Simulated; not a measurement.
## BaBiO3: do the settings matter for the field gradients?

Cell: a structure deposited in the COD, taken as it stands.

Space group C2/m (No. 12); a = 10.6206, b = 6.1322, c = 6.1851 Å, β = 125.39°.

| site | Wyckoff | site symmetry | x | y | z |
| --- | --- | --- | --- | --- | --- |
| Ba | 4i | m | 0.2490 | 0.0000 | 0.7456 |
| Bi3 | 2a | 2/m | 0.0000 | 0.0000 | 0.0000 |
| Bi4 | 2d | 2/m | 0.5000 | 0.0000 | 0.5000 |
| O5 | 4i | m | 0.2611 | 0.0000 | 0.1947 |
| O7 | 8j | 1 | 0.4645 | 0.7580 | 0.7022 |

One atom of each set is listed; the run and its k-mesh use a cell of 10 atoms with edges of 6.13, 6.13, 6.19 Å.

Reference run. All values are calculated (DFT, PBE, plane waves and PAW, scalar-relativistic, 420 eV cutoff, Γ-centred 9×9×9 k-points, Fermi–Dirac smearing 0.05 eV), not measured.

Q: The input is changed as follows: `kpoints.mp_grid.grid`: [9, 9, 9] → [1, 1, 1]; `scf.max_iter`: not typed → 80. What happens to V_zz (10²¹ V/m²) and η?

A: 

```tsv
site	V_zz reference	η reference	V_zz changed	η changed
Ba	-5.47	0.57	-5.69	0.66
Bi3	-1.08	0.83	5.94	0.37
Bi4	-0.74	0.35	7.24	0.30
O5	10.33	0.05	11.56	0.12
O7	10.32	0.00	11.64	0.12
```

The largest change of V_zz along a kept axis is on Bi3, from -1.08 to 5.94. In per cent, |V_zz| changes by +4 on Ba, +12 to +13 on O (all sites that start above 0.5, bar those whose gradient vanishes or changes sign or whose main axis turns by over 40°). Where |V_zz| stays above 0.1 and the axes keep their order, η moves most on Bi3, from 0.83 to 0.37. V_zz changes sign on Bi3 (axis turned by 18°). On Bi4 the largest principal value lies along another axis in the second run, so the two V_zz can't be compared directly. At these positions the changed run has forces up to 2.0 eV/Å, so its atoms aren't at their own equilibrium. Its pressure is 11 GPa, against 5 GPa in the reference run. SCF iterations: 6 and 9. The changed input holds the Γ point alone as its k-mesh, so its numbers aren't properties of the crystal.

On the reference run: At this cell the principal stresses reach 5 GPa in size with PBE, which can matter for small gradients. The largest force is 0.4 eV/Å, so the atoms aren't at the calculated equilibrium and relaxing them would move these values. Spin–orbit coupling is left out, which by the program's warning shifts gradients at and beside heavy atoms such as Bi by some per cent, and by up to a factor of two. With a gap of 0.3 eV under a smearing of 0.05 eV the band edges are partly filled, so small gradients can hang on the smearing and the k-mesh.

Of two timed runs behind this (inputs of 10 atoms), the shorter took 1.7 s of wall time and the longer 17 s, on 4 threads of Intel Xeon 6975P-C (Granite Rapids). Launch command: `dft run input.yaml --threads 4 --pin off --max-ram 10240MiB --backend cpu --events-out ev --progress --plain --runs-dir out`. The hosts were shared with other jobs. The program was a development build.
